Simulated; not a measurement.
## BN: gap on mesh against amplitude

A normal mode of the cell frozen into a crystal at growing amplitude, by plane-wave density functional theory with PAW datasets, the gap read on the k mesh, zero where bands cross the Fermi level. The results are calculated, by an electronic-structure code.

The cell before atoms are moved (space group R3m, No. 160):
```
CELL_PARAMETERS angstrom
1.25110 0.72230 3.37290
-1.25110 0.72230 3.37290
0.00000 -1.44470 3.37290
ATOMIC_POSITIONS crystal
B 0.99970 0.99970 0.99970
N 0.33280 0.33280 0.33280
```

Settings of every row: functional PBEsol; dispersion none; spin none; wave cutoff 420 eV; k mesh 12x12x12; occupations gaussian; smearing width 0.05 eV; k shift 0x0x0; start as given.

Atom:
```
element  mode x (displacement for amplitude 1)  mode y (displacement for amplitude 1)  mode z (displacement for amplitude 1)
      B                                      0                                      0                                      1
      N                                      0                                      0                                -0.7718
```

Limits: reference crystal is not relaxed; semilocal functionals tend to give too small a gap; the cell comes from a prototype or a list of computed structures and needn't be the stable phase.

```
row  amplitude (Å of the largest displacement)  gap on mesh (eV)
  1                                      -0.12             3.697
  2                                      -0.09             3.847
  3                                      -0.06             3.981
  4                                      -0.03             4.096
  5                                          0             4.188
  6                                       0.03             4.254
  7                                       0.06             4.294
  8                                       0.09                 ?
  9                                      0.105             4.285
 10                                       0.12             4.264
```

Question: what gap on mesh should row 8 give?

Worked fit of gap on mesh. Take t = amplitude, in Å of the largest displacement. The shown rows have t = -0.12, -0.09, -0.06, -0.03, 0, 0.03, 0.06, 0.105, 0.12. Least squares give gap on mesh = 4.1881 + 2.4354 × t − 14.467 × t² eV; a straight line predicts inner rows, each left out in turn, worse (root mean square 0.077 against 0.0086 eV). The rows lie off it by 0.009, -0.005, -0.009, -0.006, 0.000, 0.006, 0.012, 0.001, -0.008 (root mean square 0.0072 eV), a smooth pattern that one more power would take up: the form is only approximate. The withheld row has t = 0.09, so the fit gives 4.1881 + 2.4354 × (0.09) − 14.467 × (0.09)² = 4.290 eV.

The calculation gave 4.299 eV. The fit lies 0.009 eV (1.5 % of the column's range) below it; its largest miss of a shown row is 0.012 eV.
